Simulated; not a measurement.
Which way does AlAs + GaN ⇌ AlN + GaAs run?

Plane-wave DFT with scalar-relativistic PAW potentials, cutoff 500 eV, Γ-centred meshes chosen by cell and gap, Gaussian smearing with energies taken to zero width. Every cell was relaxed (cell and atoms) in a run of its own, within the symmetry of its start. Functional: r2SCAN.

Total energies hold large constants for each element; a whole number of eV per atom of each element is taken off below, which cancels in a balanced reaction.

```csv
compound,lowest structure computed,structures tried,V (Å³/atom),gap on mesh (eV),"E (eV per formula unit, common shift removed)"
AlAs,F-43m,4,22.88,1.81,-1.2435
GaN,P6_3mc,5,11.37,2.35,-1.3872
AlN,P6_3mc,6,10.40,4.88,-3.4852
GaAs,F-43m,3,22.74,0.96,-0.7544
```

**Question.** Work out the reaction energy at 0 K.

**Answer.** ΔE = E(AlN) + E(GaAs) − E(AlAs) − E(GaN) = -1.609 eV, or -155 kJ per mole of reaction (-402 meV/atom). The right side is lower: Al takes N and Ga takes As. Pauling's electronegativities (Al 1.61, Ga 1.81; As 2.18, N 3.04) would pair Al with N, the most ionic bond; the result follows that. All four are computed as solids; where they are solids at ordinary conditions entropy changes little. A lower structure that wasn't tried would shift the value, and mixed crystals may lie lower than either side.

Time and hardware: 4 timed runs behind this (r2SCAN cell relaxation; inputs of 2 to 4 atoms) needed 3.3 to 18 s of wall time each, on 8 threads of various AMD EPYC and Intel Xeon processors. Launch command: `dft run input.yaml --threads 8 --pin off --max-ram 20480MiB --backend cpu --events-out ev --progress --plain --runs-dir out`. The hosts were shared with other jobs. The program was a development build.
